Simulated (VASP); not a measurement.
# HfAs (P6_3/mmc) in VASP: single point with PBE

Aim: the single point of HfAs with PBE.

Program: VASP 6.6.1. These are calculated values, not measurements. Logs are shortened: lines on timing, memory, paths and dates and some standing lists are left out, and cuts for length are marked.

## 1. The crystal as given

The structure is hexagonal, space group P6_3/mmc (No. 194). Conventional cell: a = 3.806 Å, b = 3.806 Å, c = 12.773 Å, α = 90.00°, β = 90.00°, γ = 120.00°. Hf (site symmetry 3m) has 6 As at 2.66 to 2.78 Å as nearest neighbours. As (site symmetry -6m2) has 6 Hf at 2.78 Å as nearest neighbours. As (site symmetry -3m) is surrounded by 6 Hf at 2.66 Å.

The cell comes from a database or a generator and needn't be the stable form of this composition.

## 2. Single point, PBE

INCAR reads:

```
PREC     = Accurate       # precision mode
ENCUT    = 520            # plane-wave cutoff, eV
EDIFF    = 1E-6           # SCF threshold, eV
ISMEAR   = 0              # smearing method
SIGMA    = 0.1            # smearing width, eV
LREAL    = False          # projectors in reciprocal space
LASPH    = True           # aspherical terms in the spheres
NELM     = 100            # most SCF steps
ALGO     = Fast           # electronic algorithm
ISIF     = 2              # what is computed and relaxed
LWAVE    = False          # write WAVECAR
LCHARG   = False          # write CHGCAR
GGA      = PE             # functional
NBANDS   = 40             # bands
```

KPOINTS reads:

```
Automatic mesh
0
Gamma
  12 12 4
```

POSCAR reads:

```
HfAs
1.0
    3.8060647366      0.0000000000      0.0000000000
   -1.9030323683      3.2961487503      0.0000000000
    0.0000000000      0.0000000000     12.7731398290
Hf As
4 4
Direct
    0.3333333333      0.6666666667      0.3831852418
    0.6666666667      0.3333333333      0.8831852418
    0.6666666667      0.3333333333      0.6168147582
    0.3333333333      0.6666666667      0.1168147582
    0.6666666667      0.3333333333      0.2500000000
    0.3333333333      0.6666666667      0.7500000000
    0.0000000000      0.0000000000      0.5000000000
    0.0000000000      0.0000000000      0.0000000000
```

Potentials or basis: VASP PAW PBE potentials, release 64 (Hf_pv, As).

On the command line:

```console
$ cat potpaw_PBE.64/Hf_pv/POTCAR potpaw_PBE.64/As/POTCAR > POTCAR
$ mpirun -np 1 vasp_std > vasp.out
```

OUTCAR:

```text
PREC = Accurate
   ENCUT = 520
   EDIFF = 1E-6
   ISMEAR = 0
   LREAL = False
   LASPH = True
   NELM = 100
   ISIF = 2
   GGA = PE

 ion  position               nearest neighbor table
   1  0.333  0.667  0.383-   7 2.66   7 2.66   7 2.66   5 2.78   5 2.78   5 2.78   4 3.40   3 3.71
                             3 3.71   3 3.71
   2  0.667  0.333  0.883-   8 2.66   8 2.66   8 2.66   6 2.78   6 2.78   6 2.78   3 3.40   4 3.71
                             4 3.71   4 3.71
   3  0.667  0.333  0.617-   7 2.66   7 2.66   7 2.66   6 2.78   6 2.78   6 2.78   2 3.40   1 3.71
                             1 3.71   1 3.71
   4  0.333  0.667  0.117-   8 2.66   8 2.66   8 2.66   5 2.78   5 2.78   5 2.78   1 3.40   2 3.71
                             2 3.71   2 3.71
   5  0.667  0.333  0.250-   1 2.78   4 2.78   1 2.78   4 2.78   1 2.78   4 2.78
   6  0.333  0.667  0.750-   2 2.78   3 2.78   2 2.78   3 2.78   2 2.78   3 2.78
   7  0.000  0.000  0.500-   1 2.66   3 2.66   1 2.66   3 2.66   3 2.66   1 2.66
   8  0.000  0.000  0.000-   2 2.66   4 2.66   4 2.66   2 2.66   2 2.66   4 2.66

  LATTYP: Found a hexagonal cell.
 ALAT       =     3.8060647366
 C/A-ratio  =     3.3559964722

  Lattice vectors:

 A1 = (   3.8060647366,   0.0000000000,   0.0000000000)
 A2 = (  -1.9030323683,   3.2961487503,   0.0000000000)
 A3 = (   0.0000000000,   0.0000000000,  12.7731398290)

Analysis of symmetry for initial positions (statically):
=====================================================================
 Subroutine PRICEL returns:
 Original cell was already a primitive cell.

 Routine SETGRP: Setting up the symmetry group for a
 hexagonal supercell.

 Subroutine GETGRP returns: Found 24 space group operations
 (whereof 12 operations were pure point group operations)
 out of a pool of 24 trial point group operations.

The static configuration has the point symmetry D_3d.
 The point group associated with its full space group is D_6h.

Analysis of symmetry for dynamics (positions and initial velocities):
=====================================================================
 Subroutine PRICEL returns:
 Original cell was already a primitive cell.

 Routine SETGRP: Setting up the symmetry group for a
 hexagonal supercell.

 Subroutine GETGRP returns: Found 24 space group operations
 (whereof 12 operations were pure point group operations)
 out of a pool of 24 trial point group operations.

The dynamic configuration has the point symmetry D_3d.
 The point group associated with its full space group is D_6h.

 Subroutine INISYM returns: Found 24 space group operations
 (whereof 12 operations are pure point group operations),
 and found     1 'primitive' translations

----------------------------------------------------------------------------------------

                                     Primitive cell

  volume of cell :     160.2436

  direct lattice vectors                    reciprocal lattice vectors
     3.806064737  0.000000000  0.000000000     0.262738568  0.151692183  0.000000000
    -1.903032368  3.296148750  0.000000000     0.000000000  0.303384366  0.000000000
     0.000000000  0.000000000 12.773139829     0.000000000  0.000000000  0.078289286

  length of vectors
     3.806064737  3.806064737 12.773139829     0.303384366  0.303384366  0.078289286

  position of ions in fractional coordinates (direct lattice)
     0.333333333  0.666666667  0.383185242
     0.666666667  0.333333333  0.883185242
     0.666666667  0.333333333  0.616814758
     0.333333333  0.666666667  0.116814758
     0.666666667  0.333333333  0.250000000
     0.333333333  0.666666667  0.750000000
     0.000000000  0.000000000  0.500000000
     0.000000000  0.000000000  0.000000000

  ion indices of the primitive-cell ions
   primitive index   ion index
                 1           1
                 2           2
                 3           3
                 4           4
                 5           5
                 6           6
                 7           7
                 8           8

----------------------------------------------------------------------------------------

 KPOINTS: Automatic mesh

Automatic generation of k-mesh.
 Grid dimensions read from file:
 generate k-points for:   12   12    4

 Generating k-lattice:

  Cartesian coordinates                     Fractional coordinates (reciprocal lattice)
     0.021894881  0.012641015  0.000000000     0.083333333  0.000000000  0.000000000
     0.000000000  0.025282031  0.000000000     0.000000000  0.083333333  0.000000000
     0.000000000  0.000000000  0.019572322     0.000000000  0.000000000  0.250000000

  Length of vectors
     0.025282031  0.025282031  0.019572322

  Shift w.r.t. Gamma in fractional coordinates (k-lattice)
     0.000000000  0.000000000  0.000000000

 Subroutine IBZKPT returns following result:
 ===========================================

 Found     57 irreducible k-points:

 Following reciprocal coordinates:
            Coordinates               Weight
  0.000000  0.000000  0.000000      1.000000
  0.083333 -0.000000  0.000000      6.000000
  0.166667 -0.000000  0.000000      6.000000
  0.250000 -0.000000  0.000000      6.000000
  0.333333  0.000000  0.000000      6.000000
  0.416667 -0.000000  0.000000      6.000000
[... 16 lines left out ...]
  0.250000 -0.000000  0.250000     12.000000
  0.333333  0.000000  0.250000     12.000000
 [... further k-points ...]
   k-points           NKPTS =     57   k-points in BZ     NKDIM =     57   number of bands    NBANDS=     40
   number of dos      NEDOS =    301   number of ions     NIONS =      8
   total plane-waves  NPLWV =  75264
   dimension x,y,z NGX =    28 NGY =   28 NGZ =   96
   dimension x,y,z NGXF=    56 NGYF=   56 NGZF=  192
   ions per type =               4   4
   NGX,Y,Z   is equivalent  to a cutoff of  12.23, 12.23, 12.49 a.u.
   NGXF,Y,Z  is equivalent  to a cutoff of  24.46, 24.46, 24.99 a.u.
 SYSTEM =  unknown system
   PREC   = accura    normal or accurate (medium, high low for compatibility)
   ISTART =      0    job   : 0-new  1-cont  2-samecut
   ICHARG =      2    charge: 1-file 2-atom 10-const
   ISPIN  =      1    spin polarized calculation?
   LNONCOLLINEAR =      F non collinear calculations
   LSORBIT =      F    spin-orbit coupling
   LASPH  =      T    aspherical Exc in radial PAW
   ENCUT  =  520.0 eV  38.22 Ry    6.18 a.u.   7.08  7.08 23.75*2*pi/ulx,y,z
   NELM   =    100;   NELMIN=  2; NELMDL= -5     # of ELM steps
   EDIFF  = 0.1E-05   stopping-criterion for ELM
   LREAL  =      F    real-space projection
   EDIFFG = 0.1E-04   stopping-criterion for IOM
   NSW    =      0    number of steps for IOM
   IBRION =     -1    ionic relax: 0-MD 1-quasi-New 2-CG
   NFREE  =      0    steps in history (QN), initial steepest desc. (CG)
   ISIF   =      2    stress and relaxation
   ISYM   =      2    0-nonsym 1-usesym 2-fastsym
   POTIM  = 0.5000    time-step for ionic-motion
   TEBEG  =    0.0;   TEEND  =   0.0 temperature during run
   PSTRESS=    0.0 pullay stress
   NELECT =      60.0000    total number of electrons
   NUPDOWN=      -1.0000    fix difference up-down
   EMIN   =  10.00;   EMAX   =-10.00  energy-range for DOS
   EFERMI =   0.00;   METHOD = LEGACY
   ISMEAR =     0;   SIGMA  =   0.10  broadening in eV -4-tet -1-fermi 0-gaus
   EFERMI_NEDOS =   21; number of points for ismear=-14 and -15
   IALGO  =     68    algorithm
   IMIX   =      4    mixing-type and parameters
     AMIX     =   0.40;   BMIX     =  1.00
     AMIX_MAG =   1.60;   BMIX_MAG =  1.00
  volume/ion in A,a.u.               =      20.03       135.17
  Fermi-wavevector in a.u.,A,eV,Ry     =   1.179954  2.229790 18.943271  1.392291
  Thomas-Fermi vector in A             =   2.316255
   LORBIT       =      0    0 simple, 1 ext, 2 COOP (PROOUT), +10 PAW based schemes
   GGA     = PE    functional components
   LHFCALC =     F    Hartree Fock is set to
   AEXX    =    0.0000 exact exchange contribution
   IVDW    =     0    specifies the selected vdW correction
   LEPSILON=     F    determine dielectric tensor
   LRPA    =     F    only Hartree local field effects (RPA)
 non-spin polarized calculation
 RMM-DIIS sequential band-by-band and
 Gauss-broadening in eV      SIGMA  =   0.10
  energy-cutoff  :      520.00
  volume of cell :      160.24
 maximum number of plane-waves:      4348
   NGX = 15   NGY = 15   NGZ = 47

 number of electron      60.0000006 magnetization

 Free energy of the ion-electron system (eV)
  ---------------------------------------------------
  ext. energy  EPLUGINS =         0.00000000
  ---------------------------------------------------
  free energy    TOTEN  =       -66.37841679 eV

  energy without entropy =      -66.36340243  energy(sigma->0) =      -66.37090961

 E-fermi :   6.2426     XC(G=0): -11.0501

 val. band max:        6.2277104755   @ k =   0.3333   0.3333   0.0000
 cond. band min:       6.2621852039   @ k =   0.0833  -0.0000   0.0000
 fundamental gap:      0.0344747284
 Fermi energy:         6.2426471142

 k-point     1 :       0.0000    0.0000    0.0000
  band No.  band energies     occupation
      1     -25.3792      2.00000
      2     -25.2781      2.00000
      3     -25.2750      2.00000
      4     -25.2750      2.00000
      5     -25.2652      2.00000
      6     -25.2652      2.00000
[... 32 lines left out ...]
     39       7.3389      0.00000
     40       9.1516      0.00000

 k-point     2 :       0.0833   -0.0000    0.0000
  band No.  band energies     occupation
      1     -25.3765      2.00000
      2     -25.2882      2.00000
      3     -25.2779      2.00000
      4     -25.2738      2.00000
      5     -25.2737      2.00000
      6     -25.2713      2.00000
[... 935 lines left out ...]
     39       8.9384      0.00000
     40       9.1073      0.00000

 k-point    24 :       0.3333    0.0000    0.2500
  band No.  band energies     occupation
      1     -25.3767      2.00000
      2     -25.3622      2.00000
      3     -25.3584      2.00000
      4     -25.3410      2.00000
      5     -25.3141      2.00000
      6     -25.3021      2.00000
[... 32 lines left out ...]
     39       8.9868      0.00000
     40       9.5954      0.00000

 [... further k-points ...]

------------------------ aborting loop because EDIFF is reached ----------------------------------------

  FORCE on cell =-STRESS in cart. coord.  units (eV):
  Direction    XX          YY          ZZ          XY          YZ          ZX
  --------------------------------------------------------------------------------------
  -------------------------------------------------------------------------------------
  Total       -0.3029630     -0.3029630     -0.2852018      0.0000000      0.0000000      0.0000000
  in kB       -3.0291412     -3.0291412     -2.8515575      0.0000000      0.0000000      0.0000000
  external PRESSURE =      -2.9699466 kB  Pullay stress =       0.0000000 kB

 VOLUME and BASIS-vectors are now :
 -----------------------------------------------------------------------------
  energy-cutoff  :      520.00
  volume of cell :      160.24
      direct lattice vectors                 reciprocal lattice vectors
     3.806064737  0.000000000  0.000000000     0.262738568  0.151692183  0.000000000
    -1.903032368  3.296148750  0.000000000     0.000000000  0.303384366  0.000000000
     0.000000000  0.000000000 12.773139829     0.000000000  0.000000000  0.078289286

 POSITION                                       TOTAL-FORCE (eV/Angst)
 -----------------------------------------------------------------------------------
     -0.00000      2.19743      4.89448        -0.000000     -0.000000     -0.016966
      1.90303      1.09872     11.28105         0.000000     -0.000000     -0.016966
      1.90303      1.09872      7.87866        -0.000000      0.000000      0.016966
     -0.00000      2.19743      1.49209        -0.000000      0.000000      0.016966
      1.90303      1.09872      3.19328        -0.000000      0.000000      0.000000
     -0.00000      2.19743      9.57985         0.000000     -0.000000      0.000000
      0.00000      0.00000      6.38657        -0.000000      0.000000      0.000000
      0.00000      0.00000      0.00000        -0.000000      0.000000      0.000000
 -----------------------------------------------------------------------------------
    total drift:                               -0.000000      0.000000     -0.000000

  FREE ENERGIE OF THE ION-ELECTRON SYSTEM (eV)
  ---------------------------------------------------
  free  energy   TOTEN  =       -66.3784167905 eV

  energy  without entropy=      -66.3634024316  energy(sigma->0) =      -66.37090961
```

It took 5.4 min on 1 thread of Intel Xeon Platinum 8488C (Sapphire Rapids), shared host; peak memory 0.45 GiB.

Results:

```yaml
Free_energy: -66.3784 eV
Pressure: -0.3 GPa
Largest_force: 0.017 eV/Å
Band_gap_on_the_k_mesh: none (metal or under the smearing width)
```

Forces on the atoms (eV/Å):
```
Hf   0.000  0.000 -0.017
Hf   0.000  0.000 -0.017
Hf   0.000  0.000  0.017
Hf   0.000  0.000  0.017
As   0.000  0.000  0.000
As   0.000  0.000  0.000
As   0.000  0.000  0.000
As   0.000  0.000  0.000
```

The run has no spin-orbit coupling, so splittings on Hf are missing.
